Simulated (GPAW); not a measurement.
Here is a GPAW 26.7.0 calculation.

Contents of run.py:

```python
from ase import Atoms
from ase.filters import FrechetCellFilter
from ase.io import write
from ase.optimize import BFGS
from gpaw import GPAW, PW, setup_paths

setup_paths.insert(0, '.')

atoms = Atoms(['Hf', 'Hf'],
              cell=[[3.1967, 0.0, 0.0],
                    [-1.59835, 2.7684234083, 0.0],
                    [0.0, 0.0, 5.0578]],
              scaled_positions=[[0.6666666667, 0.3333333333, 0.75],
                                [0.3333333333, 0.6666666667, 0.25]],
              pbc=True)

calc = GPAW(mode=PW(600),
            xc='PBEsol',
            kpts={'size': (8, 8, 5), 'gamma': True},
            occupations={'name': 'fermi-dirac', 'width': 0.05},
            nbands=24,
            convergence={'density': 1e-05, 'forces': 0.0001},
            maxiter=150,
            txt='gpaw.txt')
atoms.calc = calc
opt = BFGS(FrechetCellFilter(atoms), trajectory='relax.traj', logfile='-')
done = opt.run(fmax=0.02, steps=60)
calc.write('gs.gpw')
write('result.traj', atoms)
print('Converged:', done)
print('Cell:', atoms.cell.cellpar().round(4))
print('Volume:', round(atoms.get_volume(), 4))
print(atoms.get_scaled_positions().round(5))
```

Potentials or basis: PAW data sets generated in the run's folder for this functional, pw.

Command:

```bash
$ gpaw-setup -f PBEsol Hf
$ OMP_NUM_THREADS=1 python run.py
```

(1) Predict the band gap on the k mesh.

(2) What does it give for the space group after relaxing (to 0.05 Å)?

(3) Estimate the relaxed volume.

Results:

(1) none (metal or under the smearing width).

(2) P6_3/mmc (No. 194).

(3) 21.72 Å³/atom.

Caveat: the real-space grid changes only in steps as the cell moves.

Run time: the PBEsol cell relaxation behind this (2 atoms in its input) needed 68 s (wall time) on one thread of Arm Neoverse V1. The host was shared, so the time is rough.
